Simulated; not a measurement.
# ZrS2: energy and pressure over a range of volumes

An exercise on one series of results from a longer session: the logs are not shown, and one member is left open.

Program: an electronic-structure code. Level of theory: DFT PBE, scalar-relativistic. These are calculated values, not measurements.

## The system as given

Symmetry: P-3m1, No. 164, trigonal system. Conventional cell: a = 3.630 Å, b = 3.630 Å, c = 5.850 Å, α = 90.00°, β = 90.00°, γ = 120.00°. Zr (site symmetry -3m) has 6 S at 2.55 Å as nearest neighbours. S (site symmetry 3m) is surrounded by 3 Zr at 2.55 Å.

Structure file:

```cif
data_structure
_symmetry_space_group_name_H-M 'P-3m1'
_symmetry_Int_Tables_number 164
_cell_length_a 3.6300
_cell_length_b 3.6300
_cell_length_c 5.8500
_cell_angle_alpha 90.000
_cell_angle_beta 90.000
_cell_angle_gamma 120.000
_cell_volume 66.76
loop_
_atom_site_label
_atom_site_type_symbol
_atom_site_symmetry_multiplicity
_atom_site_Wyckoff_symbol
_atom_site_fract_x
_atom_site_fract_y
_atom_site_fract_z
_atom_site_occupancy
Zr1 Zr 1 a 0.00000 0.00000 0.00000 1
S1 S 2 d 0.33333 0.66667 0.24920 1
```

The file gives the conventional cell by its symmetry; the runs use the cell typed in the input.

Atoms are numbered in the order of the input: Zr1, S2, S3.

The first run:

input.yaml

```yaml
crystal:
  lattice:
    - [3.5809389855, 0.0, 0.0]
    - [-1.7904694928, 3.1011841308, 0.0]
    - [0.0, 0.0, 5.7709362539]
  atoms:
    - { symbol: Zr, position: [0.0, 0.0, 0.0] }
    - { symbol: S, position: [0.3333333333, 0.6666666667, 0.2492] }
    - { symbol: S, position: [0.6666666667, 0.3333333333, 0.7508] }
kpoints:
  mp_grid: { grid: [10, 10, 5] }
  band_path:
    path:
      - [0.0, 0.0, 0.0]
      - [0.5, 0.0, 0.0]
      - [0.3333333333, 0.3333333333, 0.0]
      - [0.0, 0.0, 0.0]
      - [0.0, 0.0, 0.5]
      - [0.5, 0.0, 0.5]
      - [0.3333333333, 0.3333333333, 0.5]
      - [0.0, 0.0, 0.5]
      - [0.5, 0.0, 0.5]
    npoints: 5
scf:
  occupations: { method: fermi_dirac, width: 0.01 }
hamiltonian:
  xc: pbe
  pseudopotentials: { kind: all_electron, lapw: { basis_error: 0.001 } }
output:
  forces: true
  stress: true
  eigenvalues: true
```

The run is started by

```sh
dft run input.yaml --threads 1 --pin off --max-ram 4096MiB --backend cpu --events-out ev --progress --plain --runs-dir out
```

Among the steps run: Volume × 0.96, LAPW; Volume × 0.96, PAW; Volume × 0.96, crystal datasets; Volume × 0.99, LAPW; Volume × 0.99, PAW; Volume × 0.99, crystal datasets; Volume × 1.02, LAPW; Volume × 1.02, PAW; Volume × 1.02, crystal datasets; Volume × 1.06, LAPW; Volume × 1.06, PAW; Volume × 1.06, crystal datasets.

One table of the session follows, with a row left open; its other results are not shown here.

| method | volume (Å³/atom) | pressure (GPa) | gap on the k mesh (eV) | largest force (eV/Å) |
| --- | --- | --- | --- | --- |
| LAPW | 21.362 | 7.60 | 0.79 | 0.608 |
| LAPW | 22.030 | 4.09 | 0.83 | 0.217 |
| LAPW | 22.698 | 1.06 | 0.85 | 0.134 |
| LAPW | 23.588 | -2.35 | 0.88 | 0.547 |
| PAW | 21.362 | ? | ? | ? |
| PAW | 22.030 | 4.07 | 0.83 | 0.215 |
| PAW | 22.698 | 1.04 | 0.85 | 0.136 |
| PAW | 23.588 | -2.36 | 0.88 | 0.549 |
| crystal datasets | 21.362 | 7.60 | 0.79 | 0.608 |
| crystal datasets | 22.030 | 4.09 | 0.83 | 0.217 |
| crystal datasets | 22.698 | 1.06 | 0.85 | 0.134 |
| crystal datasets | 23.588 | -2.35 | 0.88 | 0.547 |

Estimate the missing values for PAW, 21.362.

The run gave: pressure (GPa): 7.58; gap on the k mesh (eV): 0.79; largest force (eV/Å): 0.606. In the column «pressure (GPa)» it lies between crystal datasets, 22.030 (4.09) and LAPW, 21.362 (7.60).

Caveats from the session: Shape and positions are held, so a fully relaxed modulus can be lower. These are semilocal Kohn-Sham gaps, which aren't the measured quantity. Warnings in the runs' records: gradients without spin orbit, crystal datasets made.

Timing: 12 timed runs behind this (inputs of 3 atoms) took 3 to 18 s of wall time each (median 7.5 s), on one thread of Intel Xeon 6975P-C (Granite Rapids). The hosts were shared, so the times are rough. The program was a development build.
